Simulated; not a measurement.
**Is this LiCrO2 result the lowest state?**

The cell (8 atoms) is LiCrO2 as an experimental structure (space group R-3m, primitive cell doubled). Source: COD entry 1532839; it may be a high-temperature, high-pressure or metastable form.

These are results of DFT, r2SCAN+U, PAW, plane waves, scalar-relativistic in a development build ahead of 0.2.0, not measurements.

```yaml
crystal:
  lattice:
    - [1.45050007, 0.8374466, 4.81037]
    - [-2.90100013, 1.67489321, 9.62074]
    - [0.0, -1.67489321, 4.81037]
  atoms:
    - { symbol: O, position: [0.2416, 0.1208, 0.2416] }
    - { symbol: O, position: [0.2416, 0.6208, 0.2416] }
    - { symbol: O, position: [0.7584, 0.3792, 0.7584] }
    - { symbol: O, position: [0.7584, 0.8792, 0.7584] }
    - { symbol: Li, position: [0.0, 0.0, 0.0] }
    - { symbol: Li, position: [0.0, 0.5, 0.0] }
    - { symbol: Cr, position: [0.5, 0.25, 0.5], spin: 3.0 }
    - { symbol: Cr, position: [0.5, 0.75, 0.5], spin: -3.0 }
  symmetry: { detect: false, time_reversal: true }
magnetization:
  spin_polarized: true
hamiltonian:
  xc: r2scan
  pseudopotentials: { kind: paw }
  hubbard:
    sites:
      - { site: 6, l: d, u_eff: 3.7, starting_ns: [{ spin: up, occupation_matrix: s6up }, { spin: down, occupation_matrix: s6down }] }
      - { site: 7, l: d, u_eff: 3.7, starting_ns: [{ spin: up, occupation_matrix: s7up }, { spin: down, occupation_matrix: s7down }] }
    occupation_matrices:
      s6up:
        matrix:
          - [0.999999, 0.0, 0.0, 0.0, 0.0]
          - [0.0, 0.999999, 0.0, 0.0, 0.0]
          - [0.0, 0.0, 1.0e-06, 0.0, 0.0]
          - [0.0, 0.0, 0.0, 0.999999, 0.0]
          - [0.0, 0.0, 0.0, 0.0, 0.999999]
      s6down:
        matrix:
          - [1.0e-06, 0.0, 0.0, 0.0, 0.0]
          - [0.0, 1.0e-06, 0.0, 0.0, 0.0]
          - [0.0, 0.0, 1.0e-06, 0.0, 0.0]
          - [0.0, 0.0, 0.0, 1.0e-06, 0.0]
          - [0.0, 0.0, 0.0, 0.0, 1.0e-06]
      s7down:
        matrix:
          - [0.999999, 0.0, 0.0, 0.0, 0.0]
          - [0.0, 1.0e-06, 0.0, 0.0, 0.0]
          - [0.0, 0.0, 0.999999, 0.0, 0.0]
          - [0.0, 0.0, 0.0, 0.999999, 0.0]
          - [0.0, 0.0, 0.0, 0.0, 0.999999]
      s7up:
        matrix:
          - [1.0e-06, 0.0, 0.0, 0.0, 0.0]
          - [0.0, 1.0e-06, 0.0, 0.0, 0.0]
          - [0.0, 0.0, 1.0e-06, 0.0, 0.0]
          - [0.0, 0.0, 0.0, 1.0e-06, 0.0]
          - [0.0, 0.0, 0.0, 0.0, 1.0e-06]
basis:
  ecutwfc: 500
kpoints:
  mp_grid: { grid: [5, 3, 5] }
scf:
  occupations: { method: gaussian, width: 0.03 }
  lower_state_search: "off"
  max_iter: 200
output:
  forces: true
  stress: true
```

Time: 66 s on 2 threads of x86-64 server CPU, on a shared host, peak memory 0.72 GiB.

The end of the output:

```
SCF converged after 23 iterations
Magnetization: 0.0000 μB (29.0000 up, 29.0000 down)
Absolute magnetization: 6.1992 μB (∫|ρ↑−ρ↓|, with the PAW one-centre terms)
Spin contamination: 3.0114 ħ² per cell (⟨S²⟩ above its minimum at these occupations)
Per-site moments (μB) at R_I (Å): [(0.0033, 0.8223), (-0.0033, 0.8223), (0.0033, 0.8223), (-0.0033, 0.8223), (-1.5174e-8, 0.8806), (-1.4795e-8, 0.8806), (2.4699, 0.8223), (-2.4699, 0.8223)]
Free energy (F): -9455.010206 eV
Harris-Foulkes:  -9455.010206 eV  (|F-HF|=2.51e-8)
Internal energy: -9455.010206 eV  (E = F + TS)
E sigma→0 (E₀):  -9455.010206 eV
Fermi energy:    10.970865 eV
--- Specified on-site occupations, and those of the state reported ---
  electrons in the specified blocks: 8.0000 specified, 8.5706 found
  site 7 (l=d) ↓: largest change of an orbital's occupation 0.6984; electrons 4.0000 specified, 3.5766 found; spectral distance 0.7513
  site 6 (l=d) ↑: largest change of an orbital's occupation 0.6923; electrons 4.0000 specified, 3.5766 found; spectral distance 0.7513
  site 6 (l=d) ↓: largest change of an orbital's occupation 0.2342; electrons 0.0000 specified, 0.7087 found; spectral distance 0.3565
  site 7 (l=d) ↑: largest change of an orbital's occupation 0.2342; electrons 0.0000 specified, 0.7087 found; spectral distance 0.3565
--- Forces (eV/Å), atoms counted from 1 ---
  atom   1  O     -0.05092967     0.02950357     0.25735311
  atom   2  O     -0.05106367     0.02938798     0.25742232
  atom   3  O      0.05092965    -0.02950353    -0.25735311
  atom   4  O      0.05106367    -0.02938795    -0.25742233
  atom   5  Li    -0.00000524    -0.00000054    -0.00000932
  atom   6  Li     0.00000523     0.00000054     0.00000936
  atom   7  Cr    -0.00000002    -0.00000001    -0.00000003
  atom   8  Cr    -0.00000001    -0.00000000    -0.00000004
--- Stress (GPa, compression-positive) ---
        3.497961       0.932449      -0.505503
        0.932457       4.574546       0.291896
       -0.505506       0.291927       1.515430
  P = ⅓ Tr σ = 3.1960 GPa (31.960 kbar)
```

A static U favours moments and orbital order; the result depends on U and need not be the measured state.

Site moments are taken inside atomic spheres and don't add up to the total.

Eigenvalues of the Hubbard occupation matrices: Cr7 up 0.30 0.31 0.99 0.99 0.99, down 0.08 0.08 0.08 0.23 0.23; Cr8 up 0.08 0.08 0.08 0.23 0.23, down 0.30 0.31 0.99 0.99 0.99.

Task: The run converged. Is this the lowest state of the cell, and if not, what lies lower and how is it reached?

Result: No lower state turned up: it is the lowest of 5 states reached by 14 converged runs, and the next lies 4.9 meV/atom higher (ferromagnetic, site moments Cr7 2.49, Cr8 2.49 μB, total 6.00 μB per cell, a gap of 4.08 eV on the k-mesh). The typed fillings weren't kept. That doesn't prove a ground state. States within about 5 meV/atom are too close for this mesh, smearing and search to settle their order. This multiple of the primitive cell fits some opposed orders; other multiples fit others. Orders that need a larger cell or non-collinear spins weren't tried.
